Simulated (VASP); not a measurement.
Here is a VASP 6.6.1 calculation.

Contents of INCAR:

```
SYSTEM = Si
PREC = Accurate
ENCUT = 520
EDIFF = 1E-6
ISMEAR = 0
SIGMA = 0.05
LREAL = .FALSE.
LASPH = .TRUE.
NELM = 100
ALGO = Normal
ISIF = 2
LWAVE = .FALSE.
LCHARG = .TRUE.
GGA = PS
LELF = .TRUE.
LVHAR = .TRUE.
NBANDS = 11
```

KPOINTS

```
Automatic mesh
0
G
  16 16 16
  0 0 0
```

File POSCAR:

```
Si
1.0
    0.0000000000      2.4353506348      2.4353506348
    2.4353506348      0.0000000000      2.4353506348
    2.4353506348      2.4353506348      0.0000000000
Si
2
Direct
    0.7500000000      0.7500000000      0.7500000000
    0.5000000000      0.5000000000      0.5000000000
```

Potentials or basis: VASP PAW PBE potentials, release 64 (Si).

Run with:

```bash
$ cat potpaw_PBE.64/Si/POTCAR > POTCAR
$ mpirun -np 1 vasp_std > vasp.out
```

Q: Estimate the band gap on the k mesh.

A: None (metal or under the smearing width).

Q: Predict the pressure.

A: 59.8 GPa.

Caveat: the pressure on the cell as given is tens of GPa; the PAW data sets were made with another functional, which shifts forces and pressure a little.

**Experimental background.**

“Dopant-enhanced solid phase epitaxy in buried amorphous silicon layers”, 2010, arxiv:1007.5372 quotes, for a bulk crystal of Si at 0 K: band gap 1.1692 eV.

A measured gap of Si is 1.1692 eV (0 K; quoted in “Dopant-enhanced solid phase epitaxy in buried amorphous silicon layers”, 2010, arxiv:1007.5372); the calculated 0.00 eV misses it by -1.17 eV. So large a miss can be the level of theory's own, or it may mean another phase, state or a wrong row. 2 values of this kind are on record (1.1 to 1.1692 eV); this one was drawn at random. The value is that of PBEsol on a finite k mesh, which can miss the band edges, without temperature or zero-point motion. Semilocal functionals fall short of measured gaps as a rule.

The PBEsol single point behind this (2 atoms in its input) took 19 s (wall time) on one MPI rank of Intel Xeon 6975P-C (Granite Rapids). The host was shared with other jobs.
